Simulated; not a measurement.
Input and command of a calculation (plane waves; scalar-relativistic PAW potentials unless the input names others):

```yaml
crystal:
  lattice:
    - [3.2702526708, 0.0, 0.0]
    - [-1.6351263354, 2.8321218897, 0.0]
    - [0.0, 0.0, 35.0067650061]
  atoms:
    - { symbol: Se, position: [0.3333333333, 0.6666666667, 0.2142443039] }
    - { symbol: W, position: [0.0, 0.0, 0.2620286125] }
    - { symbol: Se, position: [0.3333333333, 0.6666666667, 0.3098129211] }
    - { symbol: Se, position: [0.3333333333, 0.6666666667, 0.6901870789] }
    - { symbol: W, position: [0.0, 0.0, 0.7379713875] }
    - { symbol: Se, position: [0.3333333333, 0.6666666667, 0.7857556961] }
basis:
  ecutwfc: 420
kpoints:
  mp_grid: { grid: [9, 9, 1] }
hamiltonian:
  xc: pbesol
scf:
  occupations: { method: gaussian, width: 0.05 }
  max_iter: 80
output:
  forces: true
  eigenvalues: true
relax:
  adjacent_minimum: "off"
  f_tol: 0.02
  max_steps: 60
  max_displacement: 2.0
efield:
  axis: 3
  dipole_correction: true
  ramp_width: 0.04
```

```bash
dft run input.yaml --threads 1 --pin off --max-ram 2560MiB --backend cpu --events-out ev --progress --plain --runs-dir out
```

Abridged log:
```
Basis set: ecut = 420 eV, 6453 PW (Γ), exchange–correlation on 48×48×480 points (8 copies of the dense FFT grid, shifted against one another)
Bands: 56, of which v1, the nominal top of the filled ones, is band 46 counted from 1 (45 counted from 0)
Symmetry: 6 space group operations
k-points: 12 of 81 (time reversal used)
SCF iter   1: F=—  HF=-42213.448029 eV  |F-HF|=—  |Δ(HF+E_count)|=         —  Δρ=3.41e-3  dr2=4.92e-2  ethr=1.77e-3  p=0.000 e·Å  D=1.42e-13 V/Å  ΔV_dip= 0.00 eV  dr2_dipole=4.96e-8  V_vac-E_F(+/−)=4.43/4.43 eV  ⟨swp⟩=9.1  Hψ=2745  notcnv=0  defer=2
efield: sawtooth ramp at fractional position 0.9800 (placed from the atoms, in the widest stretch of the axis that holds none; the zero of the levels goes with the place), width 0.0400; the density the first Hamiltonian is built on has a dipole p = 0.000 e·Å; the dipole correction subtracts the counter field D = 1.42e-13 V/Å, which shifts the + side's vacuum level by  0.00 eV against the − side's; the planar-averaged density in the ramp window peaks in size at 2.8e-5 e/Å³
SCF iter   2: F=—  HF=-42213.449246 eV  |F-HF|=—  |Δ(HF+E_count)|=   1.22e-3  Δρ=2.18e-3  dr2=2.15e-2  ethr=5.35e-5  p=0.000 e·Å  D=5.66e-5 V/Å  ΔV_dip= 0.00 eV  dr2_dipole=2.65e-7  V_vac-E_F(+/−)=4.27/4.27 eV  ⟨swp⟩=3.1  Hψ=1477  notcnv=0  defer=36
SCF iter   3: F=—  HF=-42213.448196 eV  |F-HF|=—  |Δ(HF+E_count)|=   1.05e-3  Δρ=1.22e-3  dr2=2.34e-3  ethr=2.33e-5  p= 0.000 e·Å  D=-1.02e-5 V/Å  ΔV_dip=0.00 eV  dr2_dipole=3.32e-8  V_vac-E_F(+/−)=4.34/4.34 eV  ⟨swp⟩=2.0  Hψ=828  notcnv=0  defer=36
SCF iter   4: F=—  HF=-42213.450136 eV  |F-HF|=—  |Δ(HF+E_count)|=   1.94e-3  Δρ=2.59e-4  dr2=1.66e-4  ethr=2.54e-6  p=0.000 e·Å  D=4.24e-5 V/Å  ΔV_dip= 0.00 eV  dr2_dipole=3.03e-7  V_vac-E_F(+/−)=4.31/4.31 eV  ⟨swp⟩=2.0  Hψ=800  notcnv=0  defer=36
SCF iter   5: F=—  HF=-42213.450267 eV  |F-HF|=—  |Δ(HF+E_count)|=   1.31e-4  Δρ=6.58e-5  dr2=2.12e-5  ethr=1.81e-7  p= 0.000 e·Å  D=-8.72e-5 V/Å  ΔV_dip=0.00 eV  dr2_dipole=9.76e-7  V_vac-E_F(+/−)=4.30/4.30 eV  ⟨swp⟩=3.2  Hψ=1368  notcnv=0  defer=36
SCF iter   6: F=—  HF=-42213.450279 eV  |F-HF|=—  |Δ(HF+E_count)|=   1.21e-5  Δρ=4.14e-5  dr2=5.84e-5  ethr=1.09e-8  p=0.000 e·Å  D=2.18e-4 V/Å  ΔV_dip=-0.01 eV  dr2_dipole=6.58e-6  V_vac-E_F(+/−)=4.29/4.30 eV  ⟨swp⟩=13.6  Hψ=3256  notcnv=0  recentre
SCF iter   7: F=-42213.450274 eV  HF=-42213.450274 eV  |F-HF|=7.14e-8  |Δ(HF+E_count)|=   4.89e-6  Δρ=1.58e-5  dr2=1.36e-6  ethr=1.09e-8  p= 0.000 e·Å  D=-1.18e-5 V/Å  ΔV_dip=0.00 eV  dr2_dipole=2.07e-8  V_vac-E_F(+/−)=4.29/4.29 eV  ⟨swp⟩=7.4  Hψ=2896  notcnv=0
SCF 1 converged in 7 iterations: F = -42213.450274 eV  dr2 = 1.36e-6
relax step   1: F+E_penalty+E_count = -42213.45027421 eV  Δ(F+E_penalty+E_count) = +0.000e0 eV  max|allowed force component| = 6.725e-4 eV/Å  Δτ_max = 0.0000 Å  (7 SCF iters, dr2 threshold 1.00e-5 eV, accepted)
Initial density: handed on by an earlier stage of this run
Initial wavefunctions: those handed on with the density
SCF iter   1: F=—  HF=-42213.450278 eV  |F-HF|=—  |Δ(HF+E_count)|=         —  Δρ=1.58e-5  dr2=1.36e-6  ethr=1.48e-9  p= 0.000 e·Å  D=-1.18e-5 V/Å  ΔV_dip=0.00 eV  dr2_dipole=2.10e-8  V_vac-E_F(+/−)=4.29/4.29 eV  ⟨swp⟩=1.0  Hψ=1656  notcnv=0
efield: sawtooth ramp at fractional position 0.9800 (handed on by an earlier solve), width 0.0400; the density the first Hamiltonian is built on has a dipole p =  0.000 e·Å; the dipole correction subtracts the counter field D = -1.18e-5 V/Å, which shifts the + side's vacuum level by +0.00 eV against the − side's; the planar-averaged density in the ramp window peaks in size at 4.9e-6 e/Å³
SCF iter   2: F=—  HF=-42213.450275 eV  |F-HF|=—  |Δ(HF+E_count)|=   3.87e-6  Δρ=8.84e-6  dr2=8.65e-7  ethr=1.48e-9  p=0.000 e·Å  D=1.48e-5 V/Å  ΔV_dip= 0.00 eV  dr2_dipole=2.93e-8  V_vac-E_F(+/−)=4.29/4.29 eV  ⟨swp⟩=2.0  Hψ=796  notcnv=0
SCF iter   3: F=—  HF=-42213.450275 eV  |F-HF|=—  |Δ(HF+E_count)|=   8.65e-8  Δρ=5.53e-6  dr2=2.73e-7  ethr=9.41e-10  p= 0.000 e·Å  D=-9.14e-6 V/Å  ΔV_dip=0.00 eV  dr2_dipole=1.20e-8  V_vac-E_F(+/−)=4.29/4.29 eV  ⟨swp⟩=2.0  Hψ=759  notcnv=0
SCF iter   4: F=—  HF=-42213.450275 eV  |F-HF|=—  |Δ(HF+E_count)|=   1.83e-7  Δρ=4.36e-6  dr2=2.22e-7  ethr=2.96e-10  p=0.000 e·Å  D=9.04e-6 V/Å  ΔV_dip= 0.00 eV  dr2_dipole=1.15e-8  V_vac-E_F(+/−)=4.29/4.29 eV  ⟨swp⟩=2.1  Hψ=787  notcnv=0
SCF iter   5: F=-42213.450275 eV  HF=-42213.450275 eV  |F-HF|=2.59e-8  |Δ(HF+E_count)|=   4.58e-8  Δρ=1.03e-6  dr2=9.30e-9  ethr=1.09e-10  p= 0.000 e·Å  D=-3.06e-7 V/Å  ΔV_dip=0.00 eV  dr2_dipole=1.04e-11  V_vac-E_F(+/−)=4.29/4.29 eV  ⟨swp⟩=6.3  Hψ=2644  notcnv=0
SCF 2 converged in 5 iterations: F = -42213.450275 eV  dr2 = 9.30e-9
relax step   2: F+E_penalty+E_count = -42213.45027490 eV  Δ(F+E_penalty+E_count) = -6.847e-7 eV  max|allowed force component| = 8.852e-4 eV/Å  Δτ_max = 0.0000 Å  (5 SCF iters, accepted)
SCF converged after 5 iterations
Free energy (F): -42213.450275 eV
Harris-Foulkes:  -42213.450275 eV  (|F-HF|=2.59e-8)
Internal energy: -42213.450275 eV  (E = F + TS)
E sigma→0 (E₀):  -42213.450275 eV
Fermi energy:    2.326716 eV
Dipole field:    D = 0.000003 V/Å  (p = 0.000006 e·Å, saw-weighted, corrected)
Work function:   Φ+ = 4.2921 eV   Φ− = 4.2922 eV
Levels:          The Fermi level and band energies are counted from a zero that moves with the ramp; work functions are not
--- Forces (eV/Å), atoms counted from 1 ---
  atom   1  Se     0.00000000     0.00000000     0.00088455
  atom   2  W      0.00000000     0.00000000     0.00000198
  atom   3  Se     0.00000000     0.00000000    -0.00088333
  atom   4  Se     0.00000000     0.00000000     0.00088457
  atom   5  W      0.00000000     0.00000000    -0.00000010
  atom   6  Se     0.00000000     0.00000000    -0.00088473
--- Relaxed structure (2 steps of the walk, 2 accepted, 0 SCFs on fresh bases) ---
  F+E_penalty+E_count = -42213.45027490 eV   max|allowed force component| = 8.852e-4 eV/Å
  atoms:
    - { symbol: Se, position: [0.33333333, 0.66666666, 0.2142443039] }
    - { symbol: W, position: [0.0, 0.0, 0.26202861] }
    - { symbol: Se, position: [0.33333333, 0.66666666, 0.3098129211] }
    - { symbol: Se, position: [0.33333333, 0.66666666, 0.69018707] }
    - { symbol: W, position: [0.0, 0.0, 0.73797138] }
    - { symbol: Se, position: [0.33333333, 0.66666666, 0.78575569] }
```

One setting here is unusual or wrong in general: relaxation steps far too long (relax.max_displacement: not typed → 2.0). For this cell it did little harm to the result: the run converged in 12 SCF iterations over all its steps (reference: 12) with an energy at zero smearing within 0.01 meV/atom of the reference's, largest force 0.001 eV/Å, gap on the mesh 1.69 eV. A reference run from the same start on usual settings converged, and the end of its own relaxation has largest force 0.001 eV/Å, gap on the mesh 1.69 eV.

The run took 26 s on 1 thread of Intel(R) Xeon(R) Platinum 8488C (Sapphire Rapids) (shared host), peak memory 0.61 GiB.